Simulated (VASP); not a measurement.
Crystal: Mn.

```
Mn
1.0
    -1.54050    1.54050    1.54050
     1.54050   -1.54050    1.54050
     1.54050    1.54050   -1.54050
Mn
1
Direct
  0.00000 0.00000 0.00000
```

This isn't the form of Mn at room conditions, which is a 58-atom cubic cell.

* Program: VASP 6.6.1
* Task: single point
* Functional: PBE
* Potentials or basis: VASP PAW PBE potentials, release 64 (Mn_pv)
* Cutoff: 520 eV
* k mesh: 12 × 12 × 12
* Occupations: fermi-dirac, width 0.05 eV
* Spin: collinear spin, ferromagnetic start
* Starting moments: [4.0] μB

On this cell: pressure -10.2 GPa; net moment 3.05 μB per cell; site moments Mn +2.97 μB; band gap on the k mesh none (metal or under the smearing width).

The same run follows on a disturbed copy (cell strained at random at fixed volume):

```xyz
1
Lattice="-1.5406 1.4944 1.5355 1.5253 -1.5217 1.5475 1.5801 1.5612 -1.5628" Properties=species:S:1:pos:R:3 pbc="T T T"
Mn   -0.0378   -0.0568   -0.0632
```

**Question.** What does the disturbed cell give?

**Answer.** The energy (extrapolated to zero smearing) moves by +3.4 meV/atom; pressure -10.3 GPa; net moment 3.04 μB per cell; site moments Mn +2.96 μB; band gap on the k mesh none (metal or under the smearing width).

Stress tensor (GPa, compression positive):
```
 -9.95  -1.83   0.70
 -1.83 -10.71   1.23
  0.70   1.23 -10.24
```

Caveats: the cell was measured hot, at 1413 K.

Time and hardware: of two timed runs behind this (PBE single point), the shorter needed 37 s of wall time and the longer 5.8 min, on one MPI rank of Intel Xeon Platinum 8488C (Sapphire Rapids). Launch command: `mpirun -np 1 vasp_std > vasp.out`. The hosts were shared with other jobs.
